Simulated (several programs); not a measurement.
## Cs₂HgF₄ (I4/mmm) from semi-empirical methods to plane-wave DFT

Cs₂HgF₄ (I4/mmm) from a database structure, relaxed with r2SCAN in the unnamed code, was computed with several methods. Space group I4/mmm (No. 139), tetragonal; conventional cell a = 4.644 Å, c = 14.509 Å, 22.35 Å³ an atom. Around Cs lie 9 F at 2.93–3.29 Å; around Hg lie 6 F at 2.24–2.32 Å; around F lie 1 Hg at 2.24 Å and 5 Cs at 2.93–3.29 Å; around F lie 2 Hg at 2.32 Å and 4 Cs at 3.12 Å. Spin-unpolarised throughout; all numbers are computed.

```yaml
crystal:
  lattice:
    - [-2.32175, 2.32175, 7.25447]
    - [2.32175, -2.32175, 7.25447]
    - [2.32175, 2.32175, -7.25447]
  atoms:
    - { symbol: Cs, position: [0.35677, 0.35677, 0.00000] }
    - { symbol: Cs, position: [0.64323, 0.64323, 0.00000] }
    - { symbol: Hg, position: [0.00000, 0.00000, 0.00000] }
    - { symbol: F, position: [0.15456, 0.15456, 0.00000] }
    - { symbol: F, position: [0.84544, 0.84544, 0.00000] }
    - { symbol: F, position: [0.00000, 0.50000, 0.50000] }
    - { symbol: F, position: [0.50000, 0.00000, 0.50000] }
```

Gaps and times are for a single point on this cell; volume and bulk modulus come from each method's own relaxation or energy curve at fixed shape, which is too stiff where a cell has free coordinates or axes. Times are rough, from shared hosts (Arm Neoverse V1; Arm Neoverse V2), and each method has its own mesh and cell size. A double dagger marks a value from a curve with shape and coordinates held. PM6 (MOPAC), PM7 (MOPAC), GFN1-xTB (tblite) treat a cluster of cells at its zone centre, which samples few k points: where these miss a band edge, the gap comes out too large for that reason alone. Gaps from k meshes are read at a limited set of points (mesh, symmetry points, PBE's band edges), so each method's own least gap may be somewhat smaller. xTB and the PM methods were fitted mostly to molecules, and can miss a solid's gap by electronvolts. Minimal bases can be far off for gaps. Times of the plane-wave rungs are withheld (a dash), since they come from other jobs, hosts and meshes; the meshes of hybrids and Hartree-Fock don't converge their gaps to the digits shown. d marks a direct gap, i an indirect one (no mark: not told apart), a dash a value that wasn't computed or didn't pass its checks.

| method | kind | gap (eV) | own volume (Å³/atom) | bulk modulus (GPa) | atoms computed | processor time |
| --- | --- | --- | --- | --- | --- | --- |
| PM6 (MOPAC) | semi-empirical | 8.52 | – | – | cluster | – |
| GFN1-xTB (tblite) | tight binding | 2.54 | – | – | cluster | – |
| PM7 (MOPAC) | semi-empirical | 2.64 | – | – | cluster | – |
| light PBE (260 eV, its own mesh) | light plane-wave | 2.17 i | – | – | 7 | 3.7 s |
| PBE | semilocal | 2.06 i | 23.69 | 36‡ | 7 | – |
| r2SCAN | semilocal | 2.59 i | 22.35 | 45‡ | 7 | – |
| PBE/SZV (CP2K) | small basis | 1.33 i | – | – | 7 | – |
| PBE/DZVP (CP2K) | small basis | 2.01 i | 23.77‡ | 36‡ | 7 | – |
| PBE+SOC | semilocal | 1.95 i | – | – | 7 | – |
| PBE0 | hybrid | 4.54 i | – | – | 7 | – |
| HSE06 | hybrid | 3.79 i | – | – | 7 | – |

Against HSE06 (3.79 eV) the nearest gap at the points sampled is that of PBE0 (+0.75 eV) and the farthest that of PM6 (MOPAC) (+4.73 eV). HSE06 is only a yardstick of convenience, and nearness to it can be luck.

Volumes against r2SCAN's: PBE +6.0 %.

Runs without a result: GFN2-xTB (tblite) (single point), GLLB-SC (GPAW) (single point, out of time).

Only the rows marked +SOC include spin-orbit coupling.
